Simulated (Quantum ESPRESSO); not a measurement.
**CaMn2P2: equation of state with PBE**

CaMn2P2:

```
Mn Ca P
1.0
     3.79455    0.00000    0.00000
    -1.89728    3.28618    0.00000
     0.00000    0.00000    6.78174
Mn Ca P
2 1 2
Direct
  0.66667 0.33333 0.38335
  0.33333 0.66667 0.61665
  0.00000 0.00000 0.00000
  0.33333 0.66667 0.28199
  0.66667 0.33333 0.71801
```

The cell is a database's computed one.

```json
{
 "Program": "Quantum ESPRESSO 7.5",
 "Task": "equation of state",
 "Functional": "PBE",
 "Potentials or basis": "GBRV 1.5 PBE",
 "Cutoff": "612 eV",
 "Density cutoff": "4898 eV",
 "k mesh": "8 × 8 × 4",
 "Occupations": "fermi-dirac, width 0.05 eV",
 "Spin": "collinear spin, ferromagnetic start",
 "Starting moments": "[4.0, 4.0, 0.0, 0.0, 0.0] μB"
}
```

The equilibrium volume is 16.86 Å³/atom. The bulk modulus at fixed shape and positions is 90 GPa. The pressure derivative of the bulk modulus is 6.3 (rough: it moves with the points fitted).

Energy against volume, from the lowest point:
```csv
volume (Å³/atom),energy (meV/atom)
15.898,17.65
16.237,6.90
16.575,1.30
16.913,0.00
17.251,2.37
17.590,7.96
17.928,16.48
```

All runs of the series together: 12 min on 2 threads of Arm Neoverse V2, on a shared host.

Caveat: the cell was scaled at fixed shape and fractional positions, which overstates the stiffness of a crystal with free parameters, most of all of layers and chains.
